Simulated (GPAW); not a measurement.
The system is Mn3Si.

```xyz
4
Lattice="0.0000 2.8610 2.8610 2.8610 0.0000 2.8610 2.8610 2.8610 0.0000" Properties=species:S:1:pos:R:3 pbc="T T T"
Mn    4.2915    4.2915    4.2915
Mn    1.4305    1.4305    1.4305
Mn    2.8610    2.8610    2.8610
Si    0.0000    0.0000    0.0000
```

| Property | Result |
| --- | --- |
| Program | GPAW 26.7.0 |
| Task | relaxation of cell and atoms |
| Functional | PBEsol |
| Potentials or basis | PAW data sets generated in the run's folder for this functional |
| Cutoff | 600 eV |
| Basis | pw |
| k mesh | 6 × 6 × 6 |
| Occupations | fermi-dirac, width 0.05 eV |
| Spin | collinear spin, ferromagnetic start |
| Starting moments | [4.0, 4.0, 4.0, 0.0] μB |

At the start: pressure -14.5 GPa; volume 11.71 Å³/atom.

Question: Where does the relaxation end?

Answer: Over 4 steps the energy falls by 39.9 meV/atom and the volume is 10.88 Å³/atom (-7.1 %); space group Fm-3m (No. 225, to 0.05 Å); moment 1.07 μB per cell.

The path:
```csv
step,energy change (eV),largest force (eV/Å),pressure (GPa),volume (Å³)
1,0.0000,0.0000,-14.48,46.84
2,-0.0442,0.0000,-12.58,46.31
3,-0.1583,0.0000,1.45,43.22
4,-0.1598,0.0000,-0.14,43.51
```

Final structure:
```cif
data_structure
_symmetry_space_group_name_H-M 'P 1'
_symmetry_Int_Tables_number 1
_cell_length_a 3.9481
_cell_length_b 3.9481
_cell_length_c 3.9481
_cell_angle_alpha 60.000
_cell_angle_beta 60.000
_cell_angle_gamma 60.000
_cell_volume 43.51
loop_
_atom_site_label
_atom_site_type_symbol
_atom_site_fract_x
_atom_site_fract_y
_atom_site_fract_z
_atom_site_occupancy
Mn1 Mn 0.75000 0.75000 0.75000 1
Mn2 Mn 0.25000 0.25000 0.25000 1
Mn3 Mn 0.50000 0.50000 0.50000 1
Si1 Si 0.00000 0.00000 0.00000 1
```

Caveat: each step starts from the last one's moments, so a moment once lost doesn't come back; the real-space grid changes only in steps as the cell moves.

The PBEsol cell relaxation behind this (4 atoms in its input) needed 7 min (wall time) on one thread of Intel Xeon Platinum 8375C (Ice Lake). The host was shared with other jobs, which can slow a run.
